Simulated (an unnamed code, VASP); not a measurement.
# Two plane-wave programs on GaSb

```
CELL_PARAMETERS angstrom
-2.75343 2.75343 1.59071
2.75343 -2.75343 1.59071
2.75343 2.75343 -1.59071
ATOMIC_POSITIONS crystal
Sb 0.99705 0.99657 0.00447
Ga 0.75229 0.24641 0.48979
```

Change from the starting cell: atoms moved at random, drawn with an rms of 0.05 Å.

Alike in both runs: task single point; functional PBE; k mesh 10 × 10 × 10; occupations fermi-dirac, width 0.05 eV; no spin polarisation.

|  | VASP | unnamed code |
| --- | --- | --- |
| version | VASP 6.6.1 | unnamed code |
| potentials or method | VASP PAW PBE potentials, release 64 (Sb, Ga_d) | unnamed-code PAW |
| plane-wave cutoff (eV) | 520 | 420 |
| valence electrons in the cell | 18 | 28 |

The unnamed code gave:

```
gap on the k mesh at the Fermi level (eV)       : none
pressure (GPa)                                  : 0.2
largest component of the traceless stress (GPa) : 0.70
rms of the force components (eV/Å)              : 0.119
```

Task: Estimate VASP's values.

Result: gap on the k mesh at the Fermi level (eV): none; pressure (GPa): 0.3; largest component of the traceless stress (GPa): 0.72; rms of the force components (eV/Å): 0.120.

Atom by atom the forces differ by 0.002 eV/Å (rms over components). A gap of «none» marks a metal or a gap that the smearing closes. The two sets of potentials don't hold the same shells in valence.

Spin-orbit coupling is left out, which matters for the levels of Sb.

Run times:

- unnamed code: 21 s of wall time on 2 threads of an Arm Neoverse V1, started by `dft run input.yaml --threads 2 --pin off --max-ram 5120MiB --backend cpu --events-out ev --progress --plain --runs-dir out`.

Each run was timed once on a host shared with other jobs, which can slow it. A time includes anything else that the run computed. The unnamed code was a development build.
